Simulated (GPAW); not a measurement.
Zr:

```
Zr
1.0
    -1.81000    1.81000    1.81000
     1.81000   -1.81000    1.81000
     1.81000    1.81000   -1.81000
Zr
1
Cartesian
  0.0000 0.0000 0.0000
```

This isn't the form of Zr at room conditions, which is hcp.

Base run:

| Quantity | Value |
| --- | --- |
| Program | GPAW 26.7.0 |
| Functional | PBE |
| Potentials or basis | GPAW PAW data sets (gpaw-data 1.2.1) |
| Cutoff | 600 eV |
| Basis | pw |
| k mesh | 10 × 10 × 10 |
| Occupations | fermi-dirac, width 0.05 eV |
| Spin | no spin polarisation |
| Hubbard terms | Zr d U = 6 eV |

Its results: band gap on the k mesh none (metal or under the smearing width); pressure 15.4 GPa.

The run is repeated on the same cell with these changes: hubbard terms from Zr d U = 6 eV to none. What comes out?

Band gap on the k mesh none (metal or under the smearing width); pressure -3.6 GPa.

Caveats: U without spin polarisation on a metal has little footing (some runs); the U is typed as a test and isn't derived for this compound (some runs).

Wall times: PBE single point, 22 s; PBE+U single point, 24 s. They ran on one thread of Intel Xeon Platinum 8259CL (Skylake/Cascade Lake). The times give a sense of scale, and aren't a controlled comparison. The hosts were shared with other jobs.
